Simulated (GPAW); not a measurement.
**CdTe: single point with PBE**

CdTe:

```xyz
4
Lattice="4.6333 0.0000 0.0000 -2.3166 4.0125 0.0000 0.0000 0.0000 7.6024" Properties=species:S:1:pos:R:3 pbc="T T T"
Te    2.3166    1.3375    6.6494
Te    0.0000    2.6750    2.8481
Cd    2.3166    1.3375    3.8040
Cd    0.0000    2.6750    0.0028
```

Measurements of this composition are mostly on another form, of space group No. 216.

```
Program             : GPAW 26.7.0
Task                : single point
Functional          : PBE
Potentials or basis : GPAW PAW data sets (gpaw-data 1.2.1)
Cutoff              : 600 eV
Basis               : pw
k mesh              : 7 × 7 × 4
Occupations         : fermi-dirac, width 0.05 eV
Spin                : no spin polarisation
```

The pressure is 0.6 GPa and the band gap on the k mesh is 0.69 eV, direct.

Levels at points of the mesh, in eV from the valence-band top:
```csv
k point,band 15,band 16,band 17,band 18,band 19,band 20,band 21,band 22
"(0.00, 0.00, 0.00)",-0.75,-0.07,0.00,0.00,0.69,1.62,4.55,4.55
"(0.00, 0.00, 0.50)",-0.40,-0.40,-0.40,-0.40,1.98,1.98,5.00,5.00
```

Wall time 78 s on 1 thread of Arm Neoverse V1 (shared host), peak memory 0.27 GiB.

Caveat: spin-orbit coupling is left out, which moves the levels of the heavy elements.
